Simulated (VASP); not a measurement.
# Ti4H in VASP: notebook, part 2 of 2

VASP 6.6.1. Earlier steps stand in the parts before.

### 6 Single point, PBEsol (bulk in the cell of the (1 0 0) plane)

INCAR reads:

```
PREC = Accurate
ENCUT = 520
EDIFF = 1E-6
ISMEAR = 0
SIGMA = 0.1
LREAL = False
LASPH = True
NELM = 100
ALGO = Fast
ISIF = 2
LWAVE = False
LCHARG = False
GGA = PS
NBANDS = 12
ISYM = 0
```

KPOINTS reads:

```
Automatic mesh
0
Gamma
  12 12 17
```

POSCAR reads:

```
Ti
1.0
    2.8679136060      0.0000000000      0.0000000000
    0.0000000000      2.8679136060      0.0000000000
    1.4339568030      1.4339568030      2.0279211587
Ti
1
Direct
    0.0000000000      0.0000000000      0.0000000000
```

Potentials or basis: VASP PAW PBE potentials, release 64 (Ti_sv).

The run is started by

```sh
> cat potpaw_PBE.64/Ti_sv/POTCAR > POTCAR
> mpirun -np 1 vasp_std > vasp.out
```

OUTCAR:

```text
PREC = Accurate
   ENCUT = 520
   EDIFF = 1E-6
   ISMEAR = 0
   LREAL = False
   LASPH = True
   NELM = 100
   ISIF = 2
   GGA = PS
   ISYM = 0

 ion  position               nearest neighbor table
   1  0.000  0.000  0.000-

IMPORTANT INFORMATION: All symmetrisations will be switched off!
NOSYMM: (Re-)initialisation of all symmetry stuff for point group C_1.

----------------------------------------------------------------------------------------

                                     Primitive cell

  volume of cell :      16.6795

  direct lattice vectors                    reciprocal lattice vectors
     2.867913606  0.000000000  0.000000000     0.348685538  0.000000000 -0.246557909
     0.000000000  2.867913606  0.000000000     0.000000000  0.348685538 -0.246557909
     1.433956803  1.433956803  2.027921159     0.000000000  0.000000000  0.493115818

  length of vectors
     2.867913606  2.867913606  2.867913606     0.427050825  0.427050825  0.493115818

  position of ions in fractional coordinates (direct lattice)
     0.000000000  0.000000000  0.000000000

  ion indices of the primitive-cell ions
   primitive index   ion index
                 1           1

[... 160 lines left out ...]
      8       9.4289      0.00000
      9      11.1445      0.00000
     10      11.1455      0.00000
     11      24.0204      0.00000
     12      28.6528      0.00000
[... 331 lines left out ...]
 k-point    24 :       0.3333    0.1667    0.0000
  band No.  band energies     occupation
      1     -47.7367      2.00000
      2     -24.4197      2.00000
      3     -24.0254      2.00000
      4     -23.8852      2.00000
      5       6.2433      2.00000
      6       8.2610      1.99990
      7       8.8449      0.00001
      8       9.8797      0.00000
      9      11.4995      0.00000
     10      13.2322      0.00000
     11      18.6479      0.00000
     12      22.6692      0.00000

 [... further k-points ...]

------------------------ aborting loop because EDIFF is reached ----------------------------------------

  FORCE on cell =-STRESS in cart. coord.  units (eV):
  Direction    XX          YY          ZZ          XY          YZ          ZX
  --------------------------------------------------------------------------------------
  -------------------------------------------------------------------------------------
  Total       -0.0282542     -0.0282789     -0.0256649     -0.0038609     -0.0053854     -0.0053800
  in kB       -2.7140054     -2.7163802     -2.4652866     -0.3708629     -0.5173041     -0.5167864
  external PRESSURE =      -2.6318907 kB  Pullay stress =       0.0000000 kB

 VOLUME and BASIS-vectors are now :
 -----------------------------------------------------------------------------
  energy-cutoff  :      520.00
  volume of cell :       16.68
      direct lattice vectors                 reciprocal lattice vectors
     2.867913606  0.000000000  0.000000000     0.348685538  0.000000000 -0.246557909
     0.000000000  2.867913606  0.000000000     0.000000000  0.348685538 -0.246557909
     1.433956803  1.433956803  2.027921159     0.000000000  0.000000000  0.493115818

 POSITION                                       TOTAL-FORCE (eV/Angst)
 -----------------------------------------------------------------------------------
      0.00000      0.00000      0.00000        -0.000002      0.000000     -0.000001
 -----------------------------------------------------------------------------------
    total drift:                               -0.000002      0.000000     -0.000001

  FREE ENERGIE OF THE ION-ELECTRON SYSTEM (eV)
  ---------------------------------------------------
  free  energy   TOTEN  =        -8.2870634950 eV

  energy  without entropy=       -8.2779819943  energy(sigma->0) =       -8.28252274
```

OSZICAR:

```text
N       E                     dE             d eps       ncg     rms          rms(c)
DAV:   1     0.860093143063E+02    0.86009E+02   -0.65506E+03 29500   0.121E+03
DAV:   2    -0.505590415227E+01   -0.91065E+02   -0.88565E+02 29920   0.296E+02
DAV:   3    -0.927836126088E+01   -0.42225E+01   -0.41776E+01 40788   0.648E+01
[... 12 lines left out ...]
RMM:  16    -0.828705625184E+01   -0.84728E-05   -0.77275E-05 42404   0.532E-02    0.104E-02
RMM:  17    -0.828705967850E+01   -0.34267E-05   -0.32703E-05 38463   0.424E-02    0.317E-03
RMM:  18    -0.828706177312E+01   -0.20946E-05   -0.21497E-05 33121   0.216E-02    0.291E-03
RMM:  19    -0.828706300714E+01   -0.12340E-05   -0.10723E-05 31487   0.183E-02    0.205E-03
RMM:  20    -0.828706349495E+01   -0.48781E-06   -0.52658E-06 27158   0.108E-02
   1 F= -.82870635E+01 E0= -.82825227E+01  d E =-.908150E-02
```

Run time: 2.1 min. Hardware: 1 thread of Intel Xeon 6975P-C (Granite Rapids), shared host; peak memory 0.34 GiB.

What came out:

- Free energy: -8.2871 eV
- Pressure: -0.3 GPa
- Band gap on the k mesh: none (metal or under the smearing width)

Levels at points of the mesh, in eV from the Fermi level:
| k point | band 3 | band 4 | band 5 | band 6 | band 7 | band 8 | band 9 | band 10 |
| --- | --- | --- | --- | --- | --- | --- | --- | --- |
| (0.00, 0.00, 0.00) | -32.32 | -32.32 | -6.20 | 0.89 | 0.89 | 0.89 | 2.61 | 2.61 |
| (0.50, 0.00, 0.00) | -32.42 | -32.42 | -2.70 | 0.74 | 0.76 | 0.76 | 3.76 | 3.76 |
| (0.00, 0.50, 0.00) | -32.42 | -32.42 | -2.70 | 0.74 | 0.76 | 0.76 | 3.76 | 3.76 |
| (0.50, 0.50, 0.00) | -32.59 | -32.59 | -2.74 | -1.83 | 3.02 | 3.74 | 4.06 | 4.06 |

Caveat: the PAW data sets were made with another functional, which shifts forces and pressure a little; the run breaks the cell's symmetry a little.

### 7 Summary

| potentials or basis | cell | k mesh | dipole correction | gap on the mesh (eV) | pressure (GPa) |
| --- | --- | --- | --- | --- | --- |
| VASP PAW PBE potentials, release 64 (Ti_sv, H) | as given | 10 × 10 × 1 | yes | none | - |
| VASP PAW PBE potentials, release 64 (Ti_sv) | strained and moved within a subgroup | 16 × 14 × 14 | no | none | -11.1 |
| VASP PAW PBE potentials, release 64 (Ti_sv) | strained and moved within the space group | 18 × 18 × 18 | no | none | -5.3 |
| VASP PAW PBE potentials, release 64 (Ti_sv) | strained and moved within a subgroup | 16 × 14 × 16 | no | none | -12.3 |
| VASP PAW PBE potentials, release 64 (Ti_sv) | bulk in the cell of the (1 0 0) plane | 12 × 12 × 17 | no | none | -0.3 |

Alike in all rows: task single point; level PBEsol; no spin polarisation; cutoff (eV) 520; smearing gaussian 0.1 eV.

Caveats: the PAW data sets were made with another functional, which shifts forces and pressure a little; the run breaks the cell's symmetry a little (some runs).

Absolute energies hang on the potentials; compare differences alone.
